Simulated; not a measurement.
Sr2MnO4, several self-consistent solutions

```xyz
14
Lattice="-3.7870 3.7870 12.4960 1.8935 -1.8935 6.2480 1.8935 1.8935 -6.2480" Properties=species:S:1:pos:R:3 pbc="T T T"
Sr    0.0000    0.0000    4.4486
Sr    0.0000    0.0000    8.0474
Mn    0.0000    0.0000    0.0000
O     0.0000    1.8935    0.0000
O     1.8935    0.0000    0.0000
O     0.0000    0.0000    1.9619
O     0.0000    0.0000   10.5341
Sr   -1.8935    1.8935   10.6966
Sr   -1.8935    1.8935   14.2954
Mn   -1.8935    1.8935    6.2480
O    -1.8935    3.7870    6.2480
O     0.0000    1.8935    6.2480
O    -1.8935    1.8935    8.2099
O    -1.8935    1.8935   16.7821
```

All energies were calculated with an electronic-structure code (PBE with U_eff = 4.0 eV on Mn d (all-electron-ortho-atomic projectors); 420 eV; 4×8×8 Γ-centred mesh; fermi-dirac occupations of width 0.050 eV). The atoms are fixed and numbered as listed; spin is collinear, without spin-orbit coupling.

The cycle has several fixed points for this cell. Moments (μB):

| state | Mn3 | Mn10 | other atoms together | size of the net moment a cell |
| --- | --- | --- | --- | --- |
| A | 2.61 | -2.61 | 0.00 | 0.00 |
| B | 2.64 | 2.64 | -0.12 | 6.04 |
| C | 0.00 | 0.00 | 0.00 | 0.00 |

Site moments are taken in small spheres that don't touch (radius about 0.4 of the atom's shortest bond), so those of the magnetic atoms read low, and they needn't add up to the net moment. State C was run without spin polarisation.

**Question.** Rank the states by energy at zero smearing.

**Answer.** State A (antiparallel, compensated) is lowest; B (parallel moments) lies 4.7 meV above it, C (without moments) lies 409 meV above it, all counted an atom of the cell.

**Question.** What does magnetism gain here?

**Answer.** 409 meV an atom of the cell, or 2860 meV for each Mn atom, against state C, which has none. A run without spin would miss this and give wrong energies and forces. That state isn't the paramagnet, which keeps its moments, so this is no ordering energy, and a U raises it further by its penalty on part-filled orbitals.

The cell is that of a Crystallography Open Database entry, unchanged but doubled along one cell vector so that moments can oppose.

Caveats: only orders that fit this cell and collinear spins were tried, so the true order may need a larger cell or canted moments; atoms and cell are not relaxed, and each state would relax in its own way; the U is a value in common use, not computed for this crystal; the k mesh is coarse, so differences of a few meV are uncertain where a state is a metal; one start a pattern, so a lower state of the same pattern may exist.
